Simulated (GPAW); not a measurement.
# H (P4/mmm) in GPAW: notebook

The runs below take H through relaxation of cell and atoms, single point, with PBE.

Program: GPAW 26.7.0. These are calculated values, not measurements. Logs are shortened: lines on timing, memory, paths and dates and some standing lists are left out, and cuts for length are marked. The log counts tension as positive stress, the text compression.

### 1 The crystal as given

It takes space group P4/mmm (No. 123, tetragonal). The conventional cell has a = 2.650 Å, b = 2.650 Å, c = 0.980 Å, α = 90.00°, β = 90.00°, γ = 90.00°. H (site symmetry 4/mmm) is surrounded by 2 H at 0.98 Å.

### 2 Relaxation of cell and atoms, PBE, target pressure 10 GPa, at which the enthalpy is minimised

run.py

```python
from ase.filters import FrechetCellFilter
from ase.io import read, write
from ase.optimize import BFGS
from ase.units import GPa
from gpaw import GPAW, PW

atoms = read('POSCAR')

calc = GPAW(mode=PW(600),
            xc='PBE',
            kpts={'size': (10, 10, 26), 'gamma': True},
            occupations={'name': 'fermi-dirac', 'width': 0.05},
            nbands=6,
            convergence={'density': 1e-05, 'forces': 0.0001},
            maxiter=150,
            txt='gpaw.txt')
atoms.calc = calc
opt = BFGS(FrechetCellFilter(atoms, scalar_pressure=10 * GPa), trajectory='relax.traj', logfile='-')
done = opt.run(fmax=0.02, steps=60)
calc.write('gs.gpw')
write('result.traj', atoms)
print('Converged:', done)
print('Cell:', atoms.cell.cellpar().round(4))
print('Volume:', round(atoms.get_volume(), 4))
print(atoms.get_scaled_positions().round(5))
```

POSCAR

```
H
1.0
    2.6496387389      0.0000000000      0.0000000000
    0.0000000000      2.6496387389      0.0000000000
    0.0000000000      0.0000000000      0.9804929200
H
1
Direct
    0.0000000000      0.0000000000      0.5000000000
```

Potentials or basis: GPAW PAW data sets (gpaw-data 1.2.1), pw.

Command:

```
$ OMP_NUM_THREADS=1 python run.py
```

gpaw.txt:

```text
__  _  _
 | _ |_)|_||  |
 |__||  | ||/\| - 26.7.0

Input parameters:
  mode=PW(ecut=600.0),
  convergence={'density': 1e-05, 'forces': 0.0001},
  kpts=MonkhorstPack(size=(10, 10, 26), gamma=True),
  maxiter=150,
  nbands=6,
  occupations=Occupations(name='fermi-dirac', width=0.05),
  xc=XC(name='PBE')

Diagonalizing LCAO Hamiltonian
Converting LCAO to pw mode
   .------.
  /.------.
 */      /
 H------*

Atoms  # Å, Bohr magnetons
|   | symbol |        x |        y |        z |    initial magnetic moments |
|---|--------|----------|----------|----------|-----------------------------|
| 0 |      H | 0.000000 | 0.000000 | 0.490246 | ( 0.0000,  0.0000,  0.0000) |

Unit cell  # Å
| periodic |        x |        y |        z |  lengths |    angles |
|----------|----------|----------|----------|----------|-----------|
|      yes | 2.649639 | 0.000000 | 0.000000 | 2.649639 | 90.000000 |
|      yes | 0.000000 | 2.649639 | 0.000000 | 2.649639 | 90.000000 |
|      yes | 0.000000 | 0.000000 | 0.980493 | 0.980493 | 90.000000 |

Number of symmetries: 16
Symmetry operations  # r_c * U_cc + t_c -> r_c
|    | kind |            matrix            |
|----|------|------------------------------|
|  0 |  E   |  1, 0, 0,  0, 1, 0,  0, 0, 1 |
|  1 |  σ   |  1, 0, 0,  0, 1, 0,  0, 0,-1 |
|  2 |  σ   |  1, 0, 0,  0,-1, 0,  0, 0, 1 |
|  3 |  C2  |  1, 0, 0,  0,-1, 0,  0, 0,-1 |
|  4 |  σ   |  0, 1, 0,  1, 0, 0,  0, 0, 1 |
|  5 |  C2  |  0, 1, 0,  1, 0, 0,  0, 0,-1 |
|  6 |  C4  |  0, 1, 0, -1, 0, 0,  0, 0, 1 |
|  7 |  S4  |  0, 1, 0, -1, 0, 0,  0, 0,-1 |
|  8 |  C4  |  0,-1, 0,  1, 0, 0,  0, 0, 1 |
[... 159 lines left out ...]
Stress tensor  # eV/Ang^3
|         x |         y |         z |
|-----------|-----------|-----------|
| -0.014728 |  0.000000 |  0.000000 |
|  0.000000 | -0.014728 |  0.000000 |
|  0.000000 |  0.000000 | -0.001006 |

Forces  # eV/Ang
|        x |        y |       z |
|----------|----------|---------|
| -0.00000 | -0.00000 | 0.00000 |  # H    0

Interpolating wave functions to new cell
   .-----.
  /.-----.
 */     /
 H-----*

Atoms  # Å, Bohr magnetons
|   | symbol |         x |         y |        z |    initial magnetic moments |
|---|--------|-----------|-----------|----------|-----------------------------|
| 0 |      H | -0.000000 | -0.000000 | 0.487295 | ( 0.0000,  0.0000,  0.0000) |

Unit cell  # Å
| periodic |        x |        y |        z |  lengths |    angles |
|----------|----------|----------|----------|----------|-----------|
|      yes | 2.637243 | 0.000000 | 0.000000 | 2.637243 | 90.000000 |
|      yes | 0.000000 | 2.637243 | 0.000000 | 2.637243 | 90.000000 |
|      yes | 0.000000 | 0.000000 | 0.974590 | 0.974590 | 90.000000 |

Number of symmetries: 16
Symmetry operations  # r_c * U_cc + t_c -> r_c
|    | kind |            matrix            |
|----|------|------------------------------|
|  0 |  E   |  1, 0, 0,  0, 1, 0,  0, 0, 1 |
|  1 |  σ   |  1, 0, 0,  0, 1, 0,  0, 0,-1 |
|  2 |  σ   |  1, 0, 0,  0,-1, 0,  0, 0, 1 |
|  3 |  C2  |  1, 0, 0,  0,-1, 0,  0, 0,-1 |
|  4 |  σ   |  0, 1, 0,  1, 0, 0,  0, 0, 1 |
|  5 |  C2  |  0, 1, 0,  1, 0, 0,  0, 0,-1 |
|  6 |  C4  |  0, 1, 0, -1, 0, 0,  0, 0, 1 |
|  7 |  S4  |  0, 1, 0, -1, 0, 0,  0, 0,-1 |
|  8 |  C4  |  0,-1, 0,  1, 0, 0,  0, 0, 1 |
[... 114 lines left out ...]
SCF iterations
|iter     | |      energy | eigst |  dens |force |
|---------|-|-------------|-------|-------|------|
|iter:   1| |   -3.013290 | -1.52 |       |      |
|iter:   2| |   -3.013291 | -7.51c| -2.49 |      |
|iter:   3| |   -3.013295c| -6.21 | -2.51 |      |
|iter:   4| |   -3.013297c| -7.14 | -3.14 |      |
|iter:   5| |   -3.013297c| -7.51c| -4.22 |      |
|iter:   6| |   -3.013297c| -7.71c| -4.59 |      |
|iter:   7| |   -3.013297c|-10.02c| -6.15c|      |
|iter:   8| |   -3.013297c|-11.47c| -6.59c|-26.08c|

Converged in 8 steps
Energy contributions relative to reference atoms: (reference = -12.490162)

Energy contributions:
  Kinetic:           3.125564
  Coulomb:          -3.591703
  Zero:              0.000719
  External:          0.000000
[... 50 lines left out ...]

Unit cell  # Å
| periodic |         x |         y |         z |  lengths |    angles |
|----------|-----------|-----------|-----------|----------|-----------|
|      yes |  2.154612 | -0.000000 | -0.000000 | 2.154612 | 90.000000 |
|      yes | -0.000000 |  2.154612 |  0.000000 | 2.154612 | 90.000000 |
|      yes | -0.000000 |  0.000000 |  0.963699 | 0.963699 | 90.000000 |

Number of symmetries: 16
Symmetry operations  # r_c * U_cc + t_c -> r_c
|    | kind |            matrix            |
|----|------|------------------------------|
|  0 |  E   |  1, 0, 0,  0, 1, 0,  0, 0, 1 |
|  1 |  σ   |  1, 0, 0,  0, 1, 0,  0, 0,-1 |
|  2 |  σ   |  1, 0, 0,  0,-1, 0,  0, 0, 1 |
|  3 |  C2  |  1, 0, 0,  0,-1, 0,  0, 0,-1 |
|  4 |  σ   |  0, 1, 0,  1, 0, 0,  0, 0, 1 |
|  5 |  C2  |  0, 1, 0,  1, 0, 0,  0, 0,-1 |
|  6 |  C4  |  0, 1, 0, -1, 0, 0,  0, 0, 1 |
|  7 |  S4  |  0, 1, 0, -1, 0, 0,  0, 0,-1 |
|  8 |  C4  |  0,-1, 0,  1, 0, 0,  0, 0, 1 |
[... 114 lines left out ...]
SCF iterations
|iter     | |      energy | eigst |  dens |force |
|---------|-|-------------|-------|-------|------|
|iter:   1| |   -2.944510 | -0.65 |       |      |
|iter:   2| |   -2.944208 | -6.17 | -1.24 |      |
|iter:   3| |   -2.941859 | -4.49 | -1.27 |      |
|iter:   4| |   -2.941697 | -5.27 | -1.84 |      |
|iter:   5| |   -2.941697c| -8.26c| -3.47 |      |
|iter:   6| |   -2.941697c| -8.55c| -3.85 |      |
|iter:   7| |   -2.941697c| -9.35c| -5.52c|      |
|iter:   8| |   -2.941697c| -9.58c| -5.91c|-28.94c|

Converged in 8 steps
Energy contributions relative to reference atoms: (reference = -12.490162)

Energy contributions:
  Kinetic:           3.527589
  Coulomb:          -3.755195
  Zero:              0.000787
  External:          0.000000
  Xc:               -2.714820
  Entropy:          -0.000115
  Spinorbit:         0.000000
  ----------------------------
  Free energy:      -2.941755
  Extrapolated:     -2.941697
[... 17 lines left out ...]
Stress tensor  # eV/Ang^3
|         x |         y |         z |
|-----------|-----------|-----------|
| -0.054083 | -0.000000 |  0.000000 |
| -0.000000 | -0.054083 | -0.000000 |
|  0.000000 | -0.000000 | -0.074620 |

Forces  # eV/Ang
|       x |       y |       z |
|---------|---------|---------|
| 0.00000 | 0.00000 | 0.00000 |  # H    0

Interpolating wave functions to new cell

       H

Atoms  # Å, Bohr magnetons
|   | symbol |         x |         y |        z |    initial magnetic moments |
|---|--------|-----------|-----------|----------|-----------------------------|
| 0 |      H | -0.000000 | -0.000000 | 0.483138 | ( 0.0000,  0.0000,  0.0000) |

Unit cell  # Å
| periodic |         x |        y |        z |  lengths |    angles |
|----------|-----------|----------|----------|----------|-----------|
|      yes |  2.132244 | 0.000000 | 0.000000 | 2.132244 | 90.000000 |
|      yes | -0.000000 | 2.132244 | 0.000000 | 2.132244 | 90.000000 |
|      yes | -0.000000 | 0.000000 | 0.966276 | 0.966276 | 90.000000 |

Number of symmetries: 16
Symmetry operations  # r_c * U_cc + t_c -> r_c
|    | kind |            matrix            |
|----|------|------------------------------|
|  0 |  E   |  1, 0, 0,  0, 1, 0,  0, 0, 1 |
|  1 |  σ   |  1, 0, 0,  0, 1, 0,  0, 0,-1 |
|  2 |  σ   |  1, 0, 0,  0,-1, 0,  0, 0, 1 |
|  3 |  C2  |  1, 0, 0,  0,-1, 0,  0, 0,-1 |
|  4 |  σ   |  0, 1, 0,  1, 0, 0,  0, 0, 1 |
|  5 |  C2  |  0, 1, 0,  1, 0, 0,  0, 0,-1 |
|  6 |  C4  |  0, 1, 0, -1, 0, 0,  0, 0, 1 |
|  7 |  S4  |  0, 1, 0, -1, 0, 0,  0, 0,-1 |
|  8 |  C4  |  0,-1, 0,  1, 0, 0,  0, 0, 1 |
[... 114 lines left out ...]
SCF iterations
|iter     | |      energy | eigst |  dens |force |
|---------|-|-------------|-------|-------|------|
|iter:   1| |   -2.937104 | -2.01 |       |      |
|iter:   2| |   -2.937087 | -7.47c| -1.87 |      |
|iter:   3| |   -2.936959c| -5.72 | -1.90 |      |
|iter:   4| |   -2.936950c| -6.55 | -2.47 |      |
|iter:   5| |   -2.936950c| -9.55c| -4.06 |      |
|iter:   6| |   -2.936950c| -7.70c| -4.45 |      |
|iter:   7| |   -2.936950c|-10.08c| -6.34c|      |
|iter:   8| |   -2.936950c|-11.15c| -6.75c|-29.60c|

Converged in 8 steps
Energy contributions relative to reference atoms: (reference = -12.490162)

Energy contributions:
  Kinetic:           3.524730
  Coulomb:          -3.746480
  Zero:              0.000758
  External:          0.000000
  Xc:               -2.715923
  Entropy:          -0.000070
  Spinorbit:         0.000000
  ----------------------------
  Free energy:      -2.936985
  Extrapolated:     -2.936950
[... 17 lines left out ...]
Stress tensor  # eV/Ang^3
|         x |         y |         z |
|-----------|-----------|-----------|
| -0.062109 |  0.000000 |  0.000000 |
|  0.000000 | -0.062109 |  0.000000 |
|  0.000000 |  0.000000 | -0.062968 |

Forces  # eV/Ang
|       x |       y |       z |
|---------|---------|---------|
| 0.00000 | 0.00000 | 0.00000 |  # H    0

# Writing to gs.gpw (mode='')
```

Wall time 66 s (1 thread of Arm Neoverse V1, shared host); peak memory 0.15 GiB.

What came out:

```yaml
Free_energy: -2.9370 eV
Relaxed_volume: 4.39 Å³/atom
Relaxed_cell: a = 2.132 Å, b = 2.132 Å, c = 0.966 Å, α = 90.00°, β = 90.00°, γ = 90.00°
Space_group_after_relaxing_to_0.05_Å: P4/mmm (No. 123)
Energy_change_on_relaxing_the_enthalpy_is_what_falls: +77.8 meV/atom
Ionic_steps: 8
Pressure_after_relaxing: 10.0 GPa
Band_gap_on_the_k_mesh: none (metal or under the smearing width)
```

The path:
| step | energy change (eV) | largest force (eV/Å) | pressure (GPa) | volume (Å³) |
| --- | --- | --- | --- | --- |
| 1 | 0.0000 | 0.0000 | 1.63 | 6.88 |
| 2 | 0.0014 | 0.0000 | 2.35 | 6.78 |
| 3 | 0.0332 | 0.0000 | 9.45 | 5.93 |
| 4 | 0.0360 | 0.0000 | 9.76 | 5.83 |
| 5 | 0.0651 | 0.0000 | 10.57 | 4.70 |
| 6 | 0.1016 | 0.0000 | 12.14 | 4.10 |
| 7 | 0.0730 | 0.0000 | 9.76 | 4.47 |
| 8 | 0.0778 | 0.0000 | 10.00 | 4.39 |

Final structure:
```
H
1.0
     2.13224    0.00000    0.00000
     0.00000    2.13224    0.00000
     0.00000    0.00000    0.96628
H
1
Cartesian
  0.0000 0.0000 0.4831
```

Levels at points of the mesh, in eV from the Fermi level:
| k point | band 1 | band 2 |
| --- | --- | --- |
| (0.00, 0.00, 0.00) | -13.12 | 17.01 |
| (0.00, 0.00, 0.50) | 23.39 | 30.37 |
| (0.50, 0.00, 0.00) | -9.49 | 2.76 |
| (0.50, 0.00, 0.50) | 25.97 | 35.30 |
| (0.50, 0.50, 0.00) | -6.55 | 9.19 |
| (0.50, 0.50, 0.50) | 28.01 | 39.57 |

Caveat: the real-space grid changes only in steps as the cell moves; the volume moved by over 15 % at a fixed basis, so the end points are rough.

### 3 Relaxation of cell and atoms, PBE, target pressure 20 GPa, at which the enthalpy is minimised

run.py: that of step 2 with these lines changed.

```diff
@@ -17,3 +17,3 @@
 atoms.calc = calc
-opt = BFGS(FrechetCellFilter(atoms, scalar_pressure=10 * GPa), trajectory='relax.traj', logfile='-')
+opt = BFGS(FrechetCellFilter(atoms, scalar_pressure=20 * GPa), trajectory='relax.traj', logfile='-')
 done = opt.run(fmax=0.02, steps=60)
```

POSCAR is that of step 2.

Potentials or basis: GPAW PAW data sets (gpaw-data 1.2.1), pw.

Command:

```
$ OMP_NUM_THREADS=1 python run.py
```

Wall time 56 s (1 thread of Arm Neoverse V1, shared host); peak memory 0.14 GiB.

The run converged. Its results:

| Item | Value |
| --- | --- |
| Free energy | -2.8745 eV |
| Relaxed volume | 3.73 Å³/atom |
| Relaxed cell | a = 1.983 Å, b = 1.983 Å, c = 0.950 Å, α = 90.00°, β = 90.00°, γ = 90.00° |
| Space group after relaxing (to 0.05 Å) | P4/mmm (No. 123) |
| Energy change on relaxing (the enthalpy is what falls) | +140.4 meV/atom |
| Ionic steps | 7 |
| Pressure after relaxing | 20.1 GPa |
| Band gap on the k mesh | none (metal or under the smearing width) |

Stress tensor (GPa, compression positive):
```
19.96  0.00  0.00
 0.00 19.96  0.00
 0.00  0.00 20.25
```

The path:
```tsv
step	energy change (eV)	largest force (eV/Å)	pressure (GPa)	volume (Å³)
1	0.0000	0.0000	1.63	6.88
2	0.0037	0.0000	3.15	6.65
3	0.1054	0.0000	20.08	5.07
4	0.1087	0.0000	20.50	4.91
5	0.1809	0.0000	27.41	3.46
6	0.1367	0.0000	20.21	3.77
7	0.1404	0.0000	20.06	3.73
```

Final structure:
```yaml
crystal:
  lattice:
    - [1.98293, 0.00000, 0.00000]
    - [0.00000, 1.98293, 0.00000]
    - [0.00000, 0.00000, 0.94954]
  atoms:
    - { symbol: H, position: [0.00000, 0.00000, 0.50000] }
```

Levels at points of the mesh, in eV from the Fermi level:
```
           k point  band 1  band 2
(0.00, 0.00, 0.00)  -14.43   20.18
(0.00, 0.00, 0.50)   23.56   30.49
(0.50, 0.00, 0.00)   -9.73    2.60
(0.50, 0.00, 0.50)   27.06   36.63
(0.50, 0.50, 0.00)   -5.89   10.23
(0.50, 0.50, 0.50)   29.82   42.01
```

Caveat: the real-space grid changes only in steps as the cell moves; the volume moved by over 15 % at a fixed basis, so the end points are rough.

### 4 Relaxation of cell and atoms, PBE, target pressure 30 GPa, at which the enthalpy is minimised

run.py: that of step 3 with these lines changed.

```diff
@@ -6,3 +6,3 @@
 
-atoms = read('POSCAR')
+atoms = read('H.xyz')
 
@@ -17,3 +17,3 @@
 atoms.calc = calc
-opt = BFGS(FrechetCellFilter(atoms, scalar_pressure=20 * GPa), trajectory='relax.traj', logfile='-')
+opt = BFGS(FrechetCellFilter(atoms, scalar_pressure=30 * GPa), trajectory='relax.traj', logfile='-')
 done = opt.run(fmax=0.02, steps=60)
```

H.xyz

```xyz
1
Lattice="2.6496387389 0.0000000000 0.0000000000 0.0000000000 2.6496387389 0.0000000000 0.0000000000 0.0000000000 0.9804929200" Properties=species:S:1:pos:R:3 pbc="T T T"
H      0.0000000000      0.0000000000      0.4902464600
```

Command:

```
$ OMP_NUM_THREADS=1 python run.py
```

It took 63 s on 1 thread of Arm Neoverse V1, shared host; peak memory 0.14 GiB.

The run converged. Its results:

```
Free energy                                            : -2.8107 eV
Relaxed volume                                         : 3.32 Å³/atom
Relaxed cell                                           : a = 1.881 Å, b = 1.881 Å, c = 0.939 Å, α = 90.00°, β = 90.00°, γ = 90.00°
Space group after relaxing (to 0.05 Å)                 : P4/mmm (No. 123)
Energy change on relaxing (the enthalpy is what falls) : +204.1 meV/atom
Ionic steps                                            : 8
Pressure after relaxing                                : 30.0 GPa
Band gap on the k mesh                                 : none (metal or under the smearing width)
```

Stress tensor (GPa, compression positive):
```
29.92  0.00  0.00
 0.00 29.92  0.00
 0.00  0.00 30.10
```

The path:
```csv
step,energy change (eV),largest force (eV/Å),pressure (GPa),volume (Å³)
1,0.0000,0.0000,1.63,6.88
2,0.0067,0.0000,3.99,6.53
3,0.1801,0.0000,30.04,4.54
4,0.1864,0.0000,31.51,4.31
5,0.2675,0.0000,44.12,3.05
6,0.2061,0.0000,32.16,3.32
7,0.2047,0.0000,29.76,3.32
8,0.2041,0.0000,29.98,3.32
```

Final structure:
```
H
1.0
     1.88144    0.00000    0.00000
     0.00000    1.88144    0.00000
     0.00000    0.00000    0.93916
H
1
Direct
  0.00000 0.00000 0.50000
```

Levels at points of the mesh, in eV from the Fermi level:
```
           k point  band 1  band 2
(0.00, 0.00, 0.00)  -15.45   22.94
(0.00, 0.00, 0.50)   23.50   30.42
(0.50, 0.00, 0.00)   -9.83    2.55
(0.50, 0.00, 0.50)   27.80   37.58
(0.50, 0.50, 0.00)   -5.21   11.17
(0.50, 0.50, 0.50)   31.21   43.91
```

Caveat: the real-space grid changes only in steps as the cell moves; the volume moved by over 15 % at a fixed basis, so the end points are rough.

### 5 Single point, PBE

run.py

```python
from ase.dft.bandgap import bandgap
from ase.io import read, write
from ase.units import GPa
from gpaw import GPAW, PW

atoms = read('H.xyz')

calc = GPAW(mode=PW(600),
            xc='PBE',
            kpts={'size': (10, 10, 26), 'gamma': True},
            occupations={'name': 'fermi-dirac', 'width': 0.05},
            nbands=6,
            convergence={'density': 1e-05, 'energy': 1e-05},
            maxiter=150,
            txt='gpaw.txt')
atoms.calc = calc
energy = atoms.get_potential_energy()
forces = atoms.get_forces()
stress = atoms.get_stress()
calc.write('gs.gpw')
write('result.traj', atoms)
print(f'Energy: {energy:.6f} eV')
print('Forces (eV/A):')
print(forces.round(4))
print('Stress (GPa):', (stress / GPa).round(3))
print('Fermi level:', round(calc.get_fermi_level(), 4), 'eV')
print(f'Gap: {bandgap(calc)[0]:.4f} eV, direct: {bandgap(calc, direct=True)[0]:.4f} eV')
```

H.xyz is that of step 4.

Command:

```
$ OMP_NUM_THREADS=1 python run.py
```

Wall time 10 s (1 thread of Arm Neoverse V1, shared host); peak memory 0.13 GiB.

It converged, with:

```yaml
Free_energy: -3.0147 eV
Pressure: 1.6 GPa
Band_gap_on_the_k_mesh: none (metal or under the smearing width)
```

Stress tensor (GPa, compression positive):
```
2.36 0.00 0.00
0.00 2.36 0.00
0.00 0.00 0.16
```

Levels at points of the mesh, in eV from the Fermi level:
| k point | band 1 | band 2 |
| --- | --- | --- |
| (0.00, 0.00, 0.00) | -11.00 | 9.89 |
| (0.00, 0.00, 0.50) | 24.05 | 31.48 |
| (0.50, 0.00, 0.00) | -9.56 | 2.75 |
| (0.50, 0.00, 0.50) | 24.91 | 33.77 |
| (0.50, 0.50, 0.00) | -8.41 | 6.56 |
| (0.50, 0.50, 0.50) | 25.61 | 35.67 |

Caveat: the density grid can change from cell to cell, which puts small steps into energies and stress.

### 6 Summary

```tsv
task	cell	optimizer	fmax	max steps	target pressure	convergence	gap on the mesh (eV)	pressure (GPa)
relaxation of cell and atoms	relaxed to 10 GPa	BFGS	0.02 eV/Å	60	10 GPa	density=1e-05 forces=0.0001	none	10.0
relaxation of cell and atoms	relaxed to 20 GPa	BFGS	0.02 eV/Å	60	20 GPa	density=1e-05 forces=0.0001	none	20.1
relaxation of cell and atoms	relaxed to 30 GPa	BFGS	0.02 eV/Å	60	30 GPa	density=1e-05 forces=0.0001	none	30.0
single point	as given	-	-	-	-	-	none	1.6
```

Alike in all rows: level PBE; potentials or basis GPAW PAW data sets (gpaw-data 1.2.1), pw; no spin polarisation; k mesh 10 × 10 × 26; cutoff (eV) 600; smearing fermi-dirac 0.05 eV.

Caveats: the real-space grid changes only in steps as the cell moves (some runs); the volume moved by over 15 % at a fixed basis, so the end points are rough (some runs); the density grid can change from cell to cell, which puts small steps into energies and stress (some runs).

Absolute energies hang on the potentials; compare differences alone.
